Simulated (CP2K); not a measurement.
**VSe2 under changes of volume**

One of the cells (19.931 Å³/atom); the others are scaled copies at fixed shape and fractional positions:

```
Se V
1.0
     3.35500    0.00000    0.00000
    -1.67750    2.90552    0.00000
     0.00000    0.00000    6.13400
Se V
2 1
Direct
  0.66667 0.33333 0.75000
  0.33333 0.66667 0.25000
  0.00000 0.00000 0.00000
```

| Item | Value |
| --- | --- |
| Program | CP2K 2026.2 |
| Functional | PBE |
| Potentials or basis | POTENTIAL_UZH Se GTH-PBE-q6, V GTH-PBE-q13; TZVP-MOLOPT-PBE-GTH basis |
| Density cutoff | 6123 eV |
| k mesh | 9 × 9 × 5 |
| Occupations | fermi-dirac, width 0.05 eV |
| Spin | collinear spin, ferromagnetic start |
| Starting moments | [0.0, 0.0, 2.0] μB |

```tsv
volume (Å³/atom)	energy over the lowest point (meV/atom)	pressure (GPa)	moment (μB per cell)	largest force (eV/Å)
18.736	69.50	11.3	0.65	1.265
19.134	44.33	8.7	0.70	0.980
19.533	25.36	6.4	0.73	0.715
19.931	12.01	4.3	0.77	0.469
20.330	3.73	2.4	0.80	0.240
20.729	0.00	0.7	0.83	0.028
21.127	?	?	?	?
```

What does the run at 21.127 Å³/atom give?

Energy over the lowest point 0.30 meV/atom; pressure -0.7 GPa; moment 0.89 μB per cell; largest force 0.170 eV/Å.

Worked out: A Birch-Murnaghan fit of order 3 (a polynomial in V^(-2/3)) to the other rows has its minimum at 20.89 Å³/atom, just outside them, with B0 = V·E''(V) = 83 GPa and B' = 4.4 at fixed shape and positions, which overstates the stiffness. It gives 0.40 meV/atom at 21.127 Å³/atom, against the run's 0.30, and -dE/dV = -0.9 GPa, against -0.7. A straight line through the other rows of the moment, of slope 0.0889 μB per Å³/atom, extrapolates to 0.87 μB, against the run's 0.89.

Energies are extrapolated to zero smearing.

Caveats: this functional lacks dispersion, which binds the layers, so the pressure and a relaxed spacing across them are unreliable; the basis of atomic orbitals isn't converged, which shifts pressures, moduli and gaps; forces of over 1 eV/Å show positions far from the minimum, so gaps and moduli don't describe the material at rest (some runs).

Timing: 7 timed runs behind this (PBE single point; inputs of 3 atoms) took 2.4 to 7.7 min of wall time each (median 4.3 min), on one thread of Arm Neoverse V1. Launch command: `OMP_NUM_THREADS=1 cp2k.psmp -i vse2_eos.inp -o vse2_eos.out`. The hosts were shared with other jobs, which can slow a run.
